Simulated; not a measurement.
How far is PAW off for MgRh?

```
Mg Rh
1.0
     3.08685    0.00000    0.00000
     0.00000    3.08685    0.00000
     0.00000    0.00000    3.08685
Mg Rh
1 1
Cartesian
  0.0000 0.0000 0.0000
  1.5434 1.5434 1.5434
```

Atom numbers follow the list: Mg1, Rh2.

The cell is the one relaxed in the Materials Project (mp-1172), not relaxed further here; entries there can be hypothetical.

Spin polarisation is left out, and whether a magnetic state lies lower isn't shown here.

All numbers are computed: DFT, r2SCAN, PAW with the program's default frozen-core files, scalar-relativistic; DFT, r2SCAN, all-electron LAPW, scalar-relativistic.

For PAW: a Γ-centred 12×12×12 k mesh, Fermi–Dirac smearing of 0.05 eV, cutoff 500 eV, no spin polarisation; the PAW files were made with PBE, and the program remakes their frozen cores for this functional. LAPW targets a basis error of 0.25 meV/atom. The runs share mesh, smearing and spin set-up. Plane-wave (PAW) pressures include the program's estimate of the Pulay term.

Stress and pressure are positive in compression.

Levels count from the Fermi level.

PAW results:

| quantity | PAW |
| --- | --- |
| pressure (GPa) | 0.39 |
| highest filled level at R (eV) | -3.376 |
| lowest empty level at R (eV) | 0.852 |
| highest filled level at Γ (eV) | -0.299 |
| lowest empty level at Γ (eV) | 8.967 |

Q: What does all-electron LAPW give for the same quantities?

A: 
```json
{"quantity": "pressure (GPa)", "LAPW": "0.37"}
{"quantity": "highest filled level at R (eV)", "LAPW": "-3.376"}
{"quantity": "lowest empty level at R (eV)", "LAPW": "0.853"}
{"quantity": "highest filled level at Γ (eV)", "LAPW": "-0.297"}
{"quantity": "lowest empty level at Γ (eV)", "LAPW": "8.968"}
```

Of two timed runs behind this (inputs of 2 atoms), the shorter took 16 s of wall time and the longer 32 s, on one thread (processor not recorded). The program was a development build.
